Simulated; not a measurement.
How much do the gradients of NaSr3IrO6 depend on the method?

Cell: a Materials Project structure (computed, not necessarily an observed phase).

Space group R-3c:H (No. 167); a = 9.7280, c = 11.6698 Å, γ = 120.00°.

| site | Wyckoff | site symmetry | x | y | z |
| --- | --- | --- | --- | --- | --- |
| Na | 6a | 32 | 0.0000 | 0.0000 | 0.7500 |
| Sr | 18e | .2 | 0.3088 | 0.3333 | 0.5833 |
| Ir | 6b | -3. | 0.0000 | 0.0000 | 0.5000 |
| O | 36f | 1 | 0.8459 | 0.4892 | 0.4335 |

One atom of each set is listed; the run and its k-mesh use a cell of 22 atoms with edges of 6.83, 6.83, 6.83 Å.

First run. Method: Kohn–Sham DFT, PBE, plane waves and PAW, scalar-relativistic, 420 eV cutoff, Γ-centred 5×5×5 k-points, Fermi–Dirac smearing 0.05 eV.

```json
{"site": "Na", "V_zz (10²¹ V/m²)": "-1.43", "η": "0.00"}
{"site": "Sr", "V_zz (10²¹ V/m²)": "-5.40", "η": "0.32"}
{"site": "Ir", "V_zz (10²¹ V/m²)": "-5.78", "η": "0.00"}
{"site": "O", "V_zz (10²¹ V/m²)": "7.67", "η": "0.15"}
```

Second run. The same atoms and settings, except that the functional is r2SCAN and the cutoff is 500 eV.

(1) What does the second run give?

## Answers

(1) 

```
site   V_zz     η  change of V_zz
  Na  -1.44  0.00           -0.01
  Sr  -5.45  0.32           -0.05
  Ir  -6.53  0.00           -0.75
   O   7.75  0.16           +0.08
```

The largest change of V_zz is on Ir, from -5.78 to -6.53. In per cent, |V_zz| changes by +1 on Sr, +13 on Ir, +1 on O (all sites that start above 2).

With no gap above 0.1 eV, as in a metal, the gradients can converge slowly in k. Spin–orbit coupling is left out, which by the program's warning shifts gradients at and beside heavy atoms such as Ir by some per cent, and by up to a factor of two. Semilocal functionals can leave a metal where correlation in the d or f shell opens a gap in the real compound, and that would change the values at and beside Ir.
For the second run: At this cell the principal stresses reach 5 GPa in size with r2SCAN, which can matter for small gradients. The largest force is 0.4 eV/Å, so the atoms aren't at the calculated equilibrium and relaxing them would move these values.

Run times: of two timed runs behind this (inputs of 22 atoms), the shorter took 40 s of wall time and the longer 70 s, on one thread of AMD EPYC 9R14 (Zen 4). Launch command: `dft run input.yaml --threads 1 --pin off --max-ram 2560MiB --backend cpu --events-out ev --progress --plain --runs-dir out`. The hosts were shared, and the program was a development build.
